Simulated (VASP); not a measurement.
# Rb8H7 (a cell with a defect) in VASP: a series of runs, part 2 of 2

VASP 6.6.1.

## (3) Single point, PBE

File INCAR:

```
  PREC = Accurate
  ENCUT = 520
  EDIFF = 1E-6
  ISMEAR = 0
  SIGMA = 0.05
  LREAL = Auto
  LASPH = True
  NELM = 100
  ALGO = Fast
  ISIF = 2
  LWAVE = False
  LCHARG = False
  GGA = PE
  NBANDS = 52
```

File KPOINTS:

```
regular mesh
0
Gamma
  4 4 4
```

File POSCAR:

```
Rb8H7
1.0
    0.0000000000      6.0443758296      6.0443758296
    6.0443758296      0.0000000000      6.0443758296
    6.0443758296      6.0443758296      0.0000000000
Rb H
8 7
Direct
   -0.0456337585      0.5456337585      0.5000000000
   -0.0198477293      0.5198477293      0.0000000000
    0.0152288696      0.0152288696      0.4998300249
    0.0152288696      0.0152288696     -0.0302877641
    0.4847711304      0.4847711304      0.5001699751
    0.4847711304      0.4847711304      0.0302877641
    0.5456337585     -0.0456337585      0.5000000000
    0.5198477293     -0.0198477293      0.0000000000
    0.2500000000      0.2500000000      0.5000000000
    0.2423050774      0.7604771613      0.2486088806
    0.2576949226      0.7395228387      0.7513911194
    0.7604771613      0.2423050774      0.2486088806
    0.7395228387      0.2576949226      0.7513911194
    0.7500000000      0.7500000000      0.2371111634
    0.7500000000      0.7500000000      0.7628888366
```

Potentials or basis: VASP PAW PBE potentials, release 64 (Rb_sv, H).

Started as:

```sh
$ cat potpaw_PBE.64/Rb_sv/POTCAR potpaw_PBE.64/H/POTCAR > POTCAR
$ mpirun -np 1 vasp_std > vasp.out
```

OUTCAR:

```text
PREC = Accurate
   ENCUT = 520
   EDIFF = 1E-6
   ISMEAR = 0
   LREAL = Auto
   LASPH = True
   NELM = 100
   ISIF = 2
   GGA = PE

 ion  position               nearest neighbor table
   1  0.954  0.546  0.500-   9 2.53  14 2.85  15 2.85  10 3.06  13 3.06   7 3.49   2 4.28   2 4.28
                             3 4.30   5 4.30   6 4.30   4 4.30   5 4.30   6 4.30   3 4.30   4 4.30
   2  0.980  0.520  0.000-  14 2.82  15 2.82  11 3.02  12 3.02   8 3.93   6 4.26   5 4.26   4 4.26
                             3 4.26   1 4.28   1 4.28   6 4.30   5 4.30   3 4.30   4 4.30   8 4.61
   3  0.015  0.015  0.500-  11 3.00  13 3.00  12 3.07  10 3.07  15 3.21   4 4.02   2 4.26   8 4.26
                             7 4.30   1 4.30   5 4.30   5 4.30   7 4.30   1 4.30   8 4.30   2 4.30
   4  0.015  0.015  0.970-  11 3.00  13 3.00  12 3.07  10 3.07  14 3.21   3 4.02   8 4.26   2 4.26
                             1 4.30   7 4.30   6 4.30   6 4.30   7 4.30   1 4.30   8 4.30   2 4.30
   5  0.485  0.485  0.500-  10 3.00  12 3.00  11 3.07  13 3.07  14 3.21   6 4.02   2 4.26   8 4.26
                             7 4.30   1 4.30   3 4.30   3 4.30   7 4.30   1 4.30   8 4.30   2 4.30
   6  0.485  0.485  0.030-  10 3.00  12 3.00  11 3.07  13 3.07  15 3.21   5 4.02   8 4.26   2 4.26
                             1 4.30   7 4.30   4 4.30   4 4.30   7 4.30   1 4.30   8 4.30   2 4.30
   7  0.546  0.954  0.500-   9 2.53  14 2.85  15 2.85  11 3.06  12 3.06   1 3.49   8 4.28   8 4.28
                             3 4.30   5 4.30   4 4.30   6 4.30   5 4.30   6 4.30   3 4.30   4 4.30
   8  0.520  0.980  0.000-  14 2.82  15 2.82  10 3.02  13 3.02   2 3.93   4 4.26   6 4.26   5 4.26
                             3 4.26   7 4.28   7 4.28   6 4.30   5 4.30   3 4.30   4 4.30   2 4.61
   9  0.250  0.250  0.500-   1 2.53   7 2.53
  10  0.242  0.760  0.249-   6 3.00   5 3.00   8 3.02   1 3.06   4 3.07   3 3.07
  11  0.258  0.740  0.751-   4 3.00   3 3.00   2 3.02   7 3.06   6 3.07   5 3.07
  12  0.760  0.242  0.249-   6 3.00   5 3.00   2 3.02   7 3.06   4 3.07   3 3.07
  13  0.740  0.258  0.751-   4 3.00   3 3.00   8 3.02   1 3.06   6 3.07   5 3.07
  14  0.750  0.750  0.237-   2 2.82   8 2.82   7 2.85   1 2.85   4 3.21   5 3.21
  15  0.750  0.750  0.763-   2 2.82   8 2.82   7 2.85   1 2.85   3 3.21   6 3.21

  LATTYP: Found a face centered cubic cell.
 ALAT       =    12.0887516592

  Lattice vectors:

 A1 = (   0.0000000000,   6.0443758296,   6.0443758296)
 A2 = (   6.0443758296,   0.0000000000,   6.0443758296)
 A3 = (   6.0443758296,   6.0443758296,   0.0000000000)

Analysis of symmetry for initial positions (statically):
=====================================================================
 Subroutine PRICEL returns:
 Original cell was already a primitive cell.

 Routine SETGRP: Setting up the symmetry group for a
 face centered cubic supercell.

 Subroutine GETGRP returns: Found  8 space group operations
 (whereof  2 operations were pure point group operations)
 out of a pool of 48 trial point group operations.

The static configuration has the point symmetry C_1h.
 The point group associated with its full space group is D_2h.

Analysis of symmetry for dynamics (positions and initial velocities):
=====================================================================
 Subroutine PRICEL returns:
 Original cell was already a primitive cell.

 Routine SETGRP: Setting up the symmetry group for a
 face centered cubic supercell.

 Subroutine GETGRP returns: Found  8 space group operations
 (whereof  2 operations were pure point group operations)
 out of a pool of 48 trial point group operations.

The dynamic configuration has the point symmetry C_1h.
 The point group associated with its full space group is D_2h.

 Subroutine INISYM returns: Found  8 space group operations
 (whereof  2 operations are pure point group operations),
 and found     1 'primitive' translations

[... 115 lines left out ...]
   EDIFFG = 0.1E-04   stopping-criterion for IOM
   NSW    =      0    number of steps for IOM
   IBRION =     -1    ionic relax: 0-MD 1-quasi-New 2-CG
   NFREE  =      0    steps in history (QN), initial steepest desc. (CG)
   ISIF   =      2    stress and relaxation
   ISYM   =      2    0-nonsym 1-usesym 2-fastsym
   POTIM  = 0.5000    time-step for ionic-motion
   TEBEG  =    0.0;   TEEND  =   0.0 temperature during run
   PSTRESS=    0.0 pullay stress
   NELECT =      79.0000    total number of electrons
   NUPDOWN=      -1.0000    fix difference up-down
   EMIN   =  10.00;   EMAX   =-10.00  energy-range for DOS
   EFERMI =   0.00;   METHOD = LEGACY
   ISMEAR =     0;   SIGMA  =   0.05  broadening in eV -4-tet -1-fermi 0-gaus
   EFERMI_NEDOS =   21; number of points for ismear=-14 and -15
   IALGO  =     68    algorithm
   IMIX   =      4    mixing-type and parameters
     AMIX     =   0.40;   BMIX     =  1.00
     AMIX_MAG =   1.60;   BMIX_MAG =  1.00
  volume/ion in A,a.u.               =      29.44       198.70
  Fermi-wavevector in a.u.,A,eV,Ry     =   0.922407  1.743096 11.576299  0.850834
  Thomas-Fermi vector in A             =   2.047930
   LORBIT       =      0    0 simple, 1 ext, 2 COOP (PROOUT), +10 PAW based schemes
   GGA     = PE    functional components
   LHFCALC =     F    Hartree Fock is set to
   AEXX    =    0.0000 exact exchange contribution
   IVDW    =     0    specifies the selected vdW correction
   LEPSILON=     F    determine dielectric tensor
   LRPA    =     F    only Hartree local field effects (RPA)
 non-spin polarized calculation
 RMM-DIIS sequential band-by-band and
 Gauss-broadening in eV      SIGMA  =   0.05
  energy-cutoff  :      520.00
  volume of cell :      441.66
 maximum number of plane-waves:     11935
   NGX = 31   NGY = 31   NGZ = 31

 number of electron      78.9999999 magnetization

 Free energy of the ion-electron system (eV)
  ---------------------------------------------------
  ext. energy  EPLUGINS =         0.00000000
  ---------------------------------------------------
  free energy    TOTEN  =       -32.00536377 eV

  energy without entropy =      -31.99180864  energy(sigma->0) =      -31.99858620

 E-fermi :   1.4555     XC(G=0):  -6.9750

 val. band max:        1.4540603310   @ k =   0.0000  -0.2500   0.2500
 cond. band min:       1.4799905902   @ k =  -0.2500   0.5000   0.2500
 fundamental gap:      0.0259302592
 Fermi energy:         1.4554608695

 k-point     1 :       0.0000    0.0000    0.0000
  band No.  band energies     occupation
      1     -27.3282      2.00000
      2     -27.2963      2.00000
      3     -27.2925      2.00000
      4     -27.2921      2.00000
      5     -27.2884      2.00000
      6     -27.2775      2.00000
[... 961 lines left out ...]
     50       3.9961      0.00000
     51       4.0217      0.00000
 [bands above 51 left out]

------------------------ aborting loop because EDIFF is reached ----------------------------------------

  FORCE on cell =-STRESS in cart. coord.  units (eV):
  Direction    XX          YY          ZZ          XY          YZ          ZX
  --------------------------------------------------------------------------------------
  -------------------------------------------------------------------------------------
  Total        3.0578487      3.0578487      0.2671861     -1.9167274      0.0000000      0.0000000
  in kB       11.0928260     11.0928260      0.9692595     -6.9532295      0.0000000      0.0000000
  external PRESSURE =       7.7183038 kB  Pullay stress =       0.0000000 kB

 VOLUME and BASIS-vectors are now :
 -----------------------------------------------------------------------------
  energy-cutoff  :      520.00
  volume of cell :      441.66
      direct lattice vectors                 reciprocal lattice vectors
     0.000000000  6.044375830  6.044375830    -0.082721527  0.082721527  0.082721527
     6.044375830  0.000000000  6.044375830     0.082721527 -0.082721527  0.082721527
     6.044375830  6.044375830  0.000000000     0.082721527  0.082721527 -0.082721527

 POSITION                                       TOTAL-FORCE (eV/Angst)
 -----------------------------------------------------------------------------------
      6.32020      8.79074      9.06656         0.003025     -0.003025      0.000000
      3.14216      5.92441      9.06656         0.001587     -0.001587      0.000000
      3.11321      3.11321      0.18410         0.000143      0.000143     -0.000601
      5.95335      5.95335      0.18410        -0.000143     -0.000143     -0.000601
      5.95335      5.95335      5.86028        -0.000143     -0.000143      0.000601
      3.11321      3.11321      5.86028         0.000143      0.000143      0.000601
      8.79074      6.32020      9.06656        -0.003025      0.003025      0.000000
      5.92441      3.14216      9.06656        -0.001587      0.001587      0.000000
      4.53328      4.53328      3.02219         0.000000      0.000000      0.000000
      6.09930      2.96727      6.06119        -0.000025      0.000025      0.001236
      9.01164      6.09930      6.02756         0.000025     -0.000025     -0.001236
      2.96727      6.09930      6.06119         0.000025     -0.000025      0.001236
      6.09930      9.01164      6.02756        -0.000025      0.000025     -0.001236
      5.96647      5.96647      9.06656         0.002149      0.002149     -0.000000
      9.14447      9.14447      9.06656        -0.002149     -0.002149      0.000000
 -----------------------------------------------------------------------------------
    total drift:                                0.000000      0.000000      0.000000

  FREE ENERGIE OF THE ION-ELECTRON SYSTEM (eV)
  ---------------------------------------------------
  free  energy   TOTEN  =       -32.0053637692 eV

  energy  without entropy=      -31.9918086373  energy(sigma->0) =      -31.99858620
```

It took 18 min on 1 thread of Intel Xeon Platinum 8488C (Sapphire Rapids), shared host; peak memory 0.7 GiB.

What came out:

| Property | Result |
| --- | --- |
| Free energy | -32.0054 eV |
| Pressure | 0.8 GPa |
| Largest force | 0.004 eV/Å |
| Band gap on the k mesh | none (metal or under the smearing width) |

Forces in eV/Å, atoms in the order of the input:
```
Rb   0.003 -0.003  0.000
Rb   0.002 -0.002  0.000
Rb   0.000  0.000 -0.001
Rb   0.000  0.000 -0.001
Rb   0.000  0.000  0.001
Rb   0.000  0.000  0.001
Rb  -0.003  0.003  0.000
Rb  -0.002  0.002  0.000
H    0.000  0.000  0.000
H    0.000  0.000  0.001
H    0.000  0.000 -0.001
H    0.000  0.000  0.001
H    0.000  0.000 -0.001
H    0.002  0.002  0.000
H   -0.002 -0.002  0.000
```

Levels at points of the mesh, in eV from the Fermi level:
```tsv
k point	band 37	band 38	band 39	band 40	band 41	band 42
(0.00, 0.00, 0.00)	-2.57	-2.52	-2.51	0.19	0.29	0.32
(0.50, 0.00, 0.00)	-2.89	-2.87	-2.51	0.12	0.52	1.31
(0.00, 0.00, 0.50)	-2.88	-2.85	-2.60	-0.07	0.95	1.38
(0.50, 0.50, 0.00)	-2.87	-2.86	-2.61	0.22	0.36	1.40
(0.00, 0.50, 0.50)	-2.90	-2.85	-2.55	-0.10	1.23	1.36
```
